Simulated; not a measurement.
The system is NiS.

```
CELL_PARAMETERS angstrom
3.42500 0.00000 0.00000
-1.71250 2.96614 0.00000
0.00000 0.00000 5.34000
ATOMIC_POSITIONS crystal
Ni 0.00000 0.00000 0.50000
Ni 0.00000 0.00000 0.00000
S 0.66667 0.33333 0.75000
S 0.33333 0.66667 0.25000
```

Base run:

* Program: an electronic-structure code
* Functional: PBEsol
* Potentials or basis: built-in PAW
* Cutoff: 420 eV
* Density cutoff: 1680 eV
* k mesh: 9 × 9 × 5
* Occupations: fermi-dirac, width 0.05 eV
* Spin: collinear spin, ferromagnetic start
* Starting moments: [1.0, 1.0, 0.0, 0.0] μB
* Hubbard terms: Ni d U = 2 eV

Its results: pressure -3.1 GPa; net moment 0.00 μB per cell; site moments Ni +0.93, -0.93; S +0.00 μB.

**Question.** The run is repeated on the same cell with these changes: functional from PBEsol to LDA. What comes out?

**Answer.** Pressure -9.4 GPa; net moment 0.00 μB per cell; site moments Ni -0.72, +0.72; S +0.00 μB.

LDA binds more tightly than PBEsol, so the same cell stands under less pressure.

Caveats: the magnetic or orbital state may not be the lowest; the PAW data sets come from PBE, with cores solved anew for the run's functional, which leaves a small shift of forces and pressure.

Not every run made on this cell is shown here.

Wall times with 4 atoms in the input: LDA+U band structure, 57 s; PBEsol+U band structure, 57 s. They ran on 2 threads of Arm Neoverse V1. Launch command of the longer: `dft run input.yaml --threads 2 --pin off --max-ram 5632MiB --backend cpu --events-out ev --progress --plain --runs-dir out`. Each time covers all that its run computed. The hosts were shared, and the program was a development build.
